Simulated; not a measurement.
Crystal: S.

```xyz
6
Lattice="5.4090 3.1229 1.4267 -5.4090 3.1229 1.4267 0.0000 -6.2458 1.4267" Properties=species:S:1:pos:R:3 pbc="T T T"
S     4.1595   -1.7607    2.4018
S    -3.6046   -2.7219    2.4018
S    -0.5550    4.4826    2.4018
S    -4.1595    1.7607    1.8782
S     3.6046    2.7219    1.8782
S     0.5550   -4.4826    1.8782
```

This isn't the form of S at room conditions, which is orthorhombic, of S8 rings.

| Property | Result |
| --- | --- |
| Program | unnamed code |
| Task | relaxation of cell and atoms |
| Functional | PBEsol |
| Dispersion | D3(BJ) |
| Potentials or basis | built-in PAW |
| Cutoff | 420 eV (not typed: the program's choice for these potentials) |
| k mesh | 7 × 7 × 7 |
| Occupations | fermi-dirac, width 0.05 eV |
| Spin | no spin polarisation |

At the start: volume 24.10 Å³/atom.

Where does the relaxation end?

It ends after 8 steps and the volume is 19.81 Å³/atom (-17.8 %); space group R-3 (No. 148, to 0.05 Å).

The path:
```tsv
step	energy change (eV)	largest force (eV/Å)	volume (Å³)
1	0.0000	0.3089	144.59
2	-0.1865	0.3035	125.98
3	-0.2087	0.1760	119.29
4	-0.2238	0.0258	119.52
5	-0.2259	0.0189	120.28
6	-0.2268	0.0252	118.59
7	-0.2270	0.0009	118.88
8	-0.2261	0.0008	118.88
```

Final structure:
```yaml
crystal:
  lattice:
    - [5.10932, 2.94987, 1.31455]
    - [-5.10932, 2.94987, 1.31455]
    - [0.00000, -5.89974, 1.31455]
  atoms:
    - { symbol: S, position: [0.84178, 0.08551, 0.72794] }
    - { symbol: S, position: [0.08551, 0.72794, 0.84178] }
    - { symbol: S, position: [0.72794, 0.84178, 0.08551] }
    - { symbol: S, position: [0.15822, 0.91449, 0.27206] }
    - { symbol: S, position: [0.91449, 0.27206, 0.15822] }
    - { symbol: S, position: [0.27206, 0.15822, 0.91449] }
```

Caveat: the volume moved by over 15 %; the plane-wave basis is chosen anew once the cell has moved, so the energies of steps on either side of that aren't comparable; the PAW data sets come from PBE, with cores solved anew for the run's functional, which leaves a small shift of forces and pressure.

Cost: the PBEsol+D3(BJ) cell relaxation behind this (6 atoms in its input) took 54 s on 2 threads of Arm Neoverse V1, with a peak memory of 0.51 GiB. Command: `dft run input.yaml --threads 2 --pin off --max-ram 5632MiB --backend cpu --events-out ev --progress --plain --runs-dir out`. The host was shared, so the time is rough. The program was a development build.
